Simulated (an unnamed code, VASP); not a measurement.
**Two plane-wave programs on NiO2**

```
CELL_PARAMETERS angstrom
2.78000 0.00000 0.00000
-1.39000 2.40755 0.00000
0.00000 0.00000 4.58728
ATOMIC_POSITIONS crystal
Ni 0.00000 0.00000 0.50000
O 0.33333 0.66667 0.29396
O 0.66667 0.33333 0.70604
```

Change from the starting cell: volume scaled by 0.98.

Alike in both runs: task single point; functional PBE; k mesh 11 × 11 × 6; occupations fermi-dirac, width 0.05 eV; collinear spin, ferromagnetic start.

```csv
,VASP,unnamed code
version,VASP 6.6.1,unnamed code
potentials or method,"VASP PAW PBE potentials, release 64 (Ni, O)",unnamed-code PAW
plane-wave cutoff (eV),520,420
valence electrons in the cell,22,30
```

|  | VASP | unnamed code | unnamed code less VASP |
| --- | --- | --- | --- |
| gap on the k mesh at the Fermi level (eV) | 0.96 | 0.98 | +0.028 |
| least direct gap on the mesh (eV) | 1.22 | 1.25 | +0.032 |
| pressure (GPa) | 7.7 | 7.0 | -0.73 |
| largest component of the traceless stress (GPa) | 3.01 | 2.71 | -0.294 |
| rms of the force components (eV/Å) | 0.146 | 0.110 | -0.0358 |
| net moment per atom (μB) | 0.00 | 0.00 | 0.000 |

Atom by atom the forces differ by 0.036 eV/Å (rms over components). The two sets of potentials don't hold the same shells in valence.

Caveats: an odd mesh through Γ misses points on the zone boundary, where band edges often lie (VASP); odd divisions of the mesh miss points on the zone boundary, where band edges often lie, so the gap on the mesh can be too wide (unnamed code); the pressure holds a Pulay correction of +0.9 GPa for the finite cutoff (unnamed code); the starting moments weren't kept (unnamed code).

Cost of the runs:

- unnamed code: 6.8 s of wall time on 1 thread of an Intel Xeon at 2.3 GHz, started by `dft run input.yaml --threads 1 --pin off --max-ram 3584MiB --backend cpu --events-out ev --progress --plain --runs-dir out`.

Each run was timed once on a shared host, so it is rough. A time includes anything else that the run computed. The unnamed code was a development build.
